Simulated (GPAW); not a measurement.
AlAs:

```
CELL_PARAMETERS angstrom
0.00000 2.83040 2.83040
2.83040 0.00000 2.83040
2.83040 2.83040 0.00000
ATOMIC_POSITIONS crystal
As 0.75000 0.75000 0.75000
Al 0.00000 0.00000 0.00000
```

```yaml
Program: GPAW 26.7.0
Task: single point
Functional: PBE
Potentials_or_basis: GPAW PAW data sets (gpaw-data 1.2.1)
Cutoff: 600 eV
Basis: pw
k_mesh: 8 × 8 × 8
Occupations: fermi-dirac, width 0.05 eV
Spin: no spin polarisation
```

On this cell: pressure 2.9 GPa; largest force zero by symmetry; band gap on the k mesh 1.43 eV, indirect (least direct gap 2.06 eV).

The same run follows on a disturbed copy (atoms moved at random, drawn with an rms of 0.05 Å):

```
CELL_PARAMETERS angstrom
0.00000 2.83040 2.83040
2.83040 0.00000 2.83040
2.83040 2.83040 0.00000
ATOMIC_POSITIONS crystal
As 0.74729 0.75182 0.73766
Al 0.99711 0.98821 0.00603
```

Task: What does the disturbed cell give?

Result: The energy moves by +10.9 meV/atom; pressure 3.0 GPa; largest force 0.673 eV/Å; band gap on the k mesh 1.26 eV, indirect (least direct gap 1.90 eV).

Forces on the atoms (eV/Å):
```
As   0.187  0.511 -0.396
Al  -0.187 -0.511  0.396
```

Stress tensor (GPa, compression positive):
```
 3.09  1.24 -1.61
 1.24  2.98 -0.55
-1.61 -0.55  3.03
```

A k mesh can miss the band edges.

Of two timed runs behind this (PBE single point; inputs of 2 atoms), the shorter took 5.8 s of wall time and the longer 63 s, on one thread of Arm Neoverse V2 or Intel Xeon 6975P-C (Granite Rapids). The hosts were shared with other jobs, which can slow a run.
